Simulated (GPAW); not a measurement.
GaAs, 4 atoms in the cell. It takes space group P6_3mc (No. 186, hexagonal). The conventional cell has a = 3.994 Å, b = 3.994 Å, c = 6.586 Å, α = 90.00°, β = 90.00°, γ = 120.00°. As (site symmetry 3m) is surrounded by 4 Ga at 2.45 to 2.46 Å. Ga (site symmetry 3m) has 4 As at 2.45 to 2.46 Å as nearest neighbours. Measurements of this composition are mostly on another form, of space group No. 216.

| Quantity | Value |
| --- | --- |
| Program | GPAW 26.7.0 |
| Task | band structure |
| Functional | PBE |
| Potentials or basis | GPAW PAW data sets (gpaw-data 1.2.1) |
| Basis | lcao:dzp |
| Grid spacing | 0.16 Å |
| k mesh | 6 × 6 × 3 |
| Occupations | fermi-dirac, width 0.05 eV |
| Spin | no spin polarisation |
| Maxiter | 150 |
| Band path | GMKGALHA,LM,KH |
| Band points | 60 |

Potentials or basis: GPAW PAW data sets (gpaw-data 1.2.1), lcao:dzp.

Launch:

```bash
$ OMP_NUM_THREADS=1 python run.py
```

Hardware: 1 thread of Intel(R) Xeon(R) Platinum 8375C CPU @ 2.90GHz (Ice Lake) (shared host).

Estimate the wall time of this run.

Run time: 2.8 min on 1 thread of Intel(R) Xeon(R) Platinum 8375C CPU @ 2.90GHz (Ice Lake), with other jobs on the host, peak memory 0.26 GiB. Counts: scf iterations 9, bands 14, k points 17.
